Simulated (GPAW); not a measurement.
# Al2O3 in GPAW: the effect of functional

Crystal: Al2O3.

```xyz
10
Lattice="4.4335 -2.8699 0.0000 4.4335 2.8699 0.0000 -2.1886 0.0000 4.6579" Properties=species:S:1:pos:R:3 pbc="T T T"
Al    0.2417    0.6665    2.7444
Al    6.3603   -0.4499    1.9965
Al    1.2141   -0.4558    0.1787
Al    5.4501    0.5236    4.4037
O     1.8880    0.7637    1.6276
O     3.9949    2.5307    1.2695
O     5.7666    0.6891    0.7035
O     4.9543   -0.7837    2.8962
O     2.7977   -2.7054    3.5376
O     0.7243   -0.7788    3.9315
```

The cell comes from a database or a generator and needn't be the stable form of this composition.

The cell isn't the ideal one: all atoms moved at random, sigma 0.1 Å a component.

Alike in all runs:

```yaml
Program: GPAW 26.7.0
Task: dielectric tensor
Cutoff: 600 eV
Basis: pw
k_mesh: 3 × 3 × 3
Occupations: fermi-dirac, width 0.001 eV
Spin: no spin polarisation
```

One run gave: gap on the mesh 3.46 eV; dielectric constant 2.75 mean. Which functional did it use?
A. PBEsol
B. RPBE
C. AM05
D. PBE

A.

```tsv
functional	potentials or basis	gap on the mesh (eV)	dielectric constant (mean)
PBEsol	PAW data sets generated in the run's folder for this functional	3.46	2.75
AM05	PAW data sets generated in the run's folder for this functional	3.59	2.71
PBE	GPAW PAW data sets (gpaw-data 1.2.1)	3.56	2.70
RPBE	the program's PAW data sets (release 1.2.1) made for this functional	3.71	2.65
```

Caveats: all runs use coarse meshes; the long-wavelength limit can be off by a per cent or two; an odd mesh through Γ misses points on the zone boundary, where band edges often lie.

Run times: 4 timed runs behind this (inputs of 10 atoms) took 6.7 to 6.8 min of wall time each, on one thread of Arm Neoverse V1. The hosts were shared, so the times are rough.
